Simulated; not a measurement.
**Two runs on LuAs**

The cell is the one relaxed in the Materials Project (mp-2017), not relaxed further here; entries there can be hypothetical. The listed cell was then made from it by scaling, straining or moving an atom.

First run: DFT, r2SCAN, all-electron LAPW, scalar-relativistic.

Command: `dft run input.yaml --threads 1 --pin off --max-ram 2048MiB --backend cpu --events-out ev --progress --plain --runs-dir out` The run took 59 s on 1 thread of Arm Neoverse V1, with other jobs on the host, peak memory 0.73 GiB.

```yaml
crystal:
  lattice:
    - [0.1135276299, 2.8949545619, 2.8949545619]
    - [2.8949545619, 0.1135276299, 2.8949545619]
    - [2.8949545619, 2.8949545619, 0.1135276299]
  atoms:
    - { symbol: Lu, position: [0.5, 0.5, 0.5] }
    - { symbol: As, position: [0.0, 0.0, 0.0] }
kpoints:
  mp_grid: { grid: [10, 10, 10] }
scf:
  occupations: { method: fermi_dirac, width: 0.08 }
hamiltonian:
  xc: r2scan
  pseudopotentials: { kind: all_electron, lapw: { basis_error: 0.0005 } }
output:
  forces: true
  stress: true
  eigenvalues: true
```

Result: converged; pressure -0.03 GPa; no gap on the k mesh; 8 SCF iterations.

No spin–orbit coupling, which matters for the heavy atoms here.

The input is then changed:

```diff
@@ -8,7 +8,8 @@
     - { symbol: As, position: [0.0, 0.0, 0.0] }
 kpoints:
-  mp_grid: { grid: [10, 10, 10] }
+  mp_grid: { grid: [8, 8, 8], shift: [0.5, 0.5, 0.5] }
 scf:
   occupations: { method: fermi_dirac, width: 0.08 }
+  algorithm: density_mixing
 hamiltonian:
   xc: r2scan
```

Task: Predict the outcome of the changed run.

Result: It converged; energy at zero smearing +0.7 meV/atom from the first run; pressure -0.04 GPa; no gap on the k mesh; 8 SCF iterations.

The results part of its log:

```
SCF 1 converged in 8 iterations: F = -457823.348763 eV  dr2 = 5.13e-9
SCF converged after 8 iterations
Free energy (F): -457823.348763 eV
Harris-Foulkes:  -457823.348763 eV  (|F-HF|=3.32e-9)
Internal energy: -457823.344177 eV  (E = F + TS)
E sigma→0 (E₀):  -457823.346470 eV
Entropy (-TS):   -0.004586 eV (-2.293 meV/atom)
Fermi energy:    14.627543 eV
--- Per-component energies (eV) ---
  E_band       = -5033.778941
  E_kinetic    = 502407.805938
  E_xc         = -10549.889074
  E_electrostatic = -949681.261040  (all electrons and nuclei)
  E_smearing   = -0.004586  (= −TS)
  E_closure    = 0.000000  (closes the sum)
  Σ components = -457823.348763   (vs F -457823.348763, Δ=0.00e0)
  Basis errors (estimates in eV, not in F): energy 3.5e-4 per atom: plane waves 3.3e-4 (2.4e-4 summed), levels above the bands 7.6e-51, relativity 5.5e-7, radial functions 2.2e-5, core shells 1.4e-8; eigenvalues (radial functions only) 8.8e-7; not estimated: angular momenta, meshes, grids; target (lapw.basis_error) 5.0e-4; muffin-tin radii As 1.339 Å, Lu 1.500 Å
--- Forces (eV/Å), atoms counted from 1 ---
  atom   1  Lu     0.00000000     0.00000000     0.00000000
  atom   2  As     0.00000000    -0.00000000     0.00000000
  max |Σ_I F_I| component: 4.73e-30 eV/Å
--- Stress (GPa, compression-positive) ---
       -0.039195      -2.151304      -2.151304
       -2.151304      -0.039195      -2.151304
       -2.151304      -2.151304      -0.039195
  P = ⅓ Tr σ = -0.0392 GPa (-0.392 kbar)
--- Band table (eV; the first three rows and the last of 60) ---
  k-point 0: bands = ["-345.0422", "-345.0422", "-345.0393", "-175.7476", "-175.7476", "-175.7450", "-175.7357", "-175.7357", "-174.7697", "-116.2800", "-116.2772", "-116.2772", "-43.2361", "-20.6728", "-20.6728", "-20.6577", "-20.6538", "-20.6538", "-13.2356", "-13.2350", "-13.2350", "2.5103", "9.5121", "9.5296", "9.5296", "9.5697", "9.6102", "9.6109", "9.6109", "14.1919", "14.9759", "14.9759", "16.2572", "16.6349", "16.6349", "17.4813", "17.4813", "19.0174", "23.5060"]
  k-point 1: bands = ["-345.0422", "-345.0422", "-345.0393", "-175.7476", "-175.7476", "-175.7450", "-175.7357", "-175.7357", "-174.7697", "-116.2800", "-116.2772", "-116.2772", "-43.2353", "-20.6735", "-20.6730", "-20.6575", "-20.6538", "-20.6536", "-13.2618", "-13.2381", "-13.2351", "2.7690", "9.5143", "9.5303", "9.5419", "9.5734", "9.6039", "9.6046", "9.6113", "13.0603", "13.9319", "14.0464", "16.6637", "16.7901", "17.1930", "18.0588", "19.0851", "20.4660", "24.2843"]
  k-point 2: bands = ["-345.0422", "-345.0422", "-345.0393", "-175.7476", "-175.7476", "-175.7450", "-175.7357", "-175.7357", "-174.7697", "-116.2800", "-116.2772", "-116.2772", "-43.2338", "-20.6744", "-20.6739", "-20.6571", "-20.6537", "-20.6530", "-13.3145", "-13.2396", "-13.2393", "3.3483", "9.5057", "9.5506", "9.5659", "9.5811", "9.5926", "9.5929", "9.6120", "11.4019", "12.8252", "13.1234", "17.0107", "17.5467", "17.8099", "19.8790", "21.1403", "21.7616", "24.3787"]
  k-point 59: bands = ["-345.0422", "-345.0422", "-345.0393", "-175.7476", "-175.7476", "-175.7450", "-175.7357", "-175.7357", "-174.7697", "-116.2800", "-116.2772", "-116.2772", "-43.2330", "-20.6746", "-20.6742", "-20.6571", "-20.6533", "-20.6530", "-13.3436", "-13.2556", "-13.2413", "4.0774", "9.4105", "9.5797", "9.5833", "9.5938", "9.5980", "9.6041", "9.6066", "9.6410", "12.3825", "12.6571", "18.3625", "18.7055", "18.8046", "20.2135", "21.6152", "22.2948", "24.1091"]
```
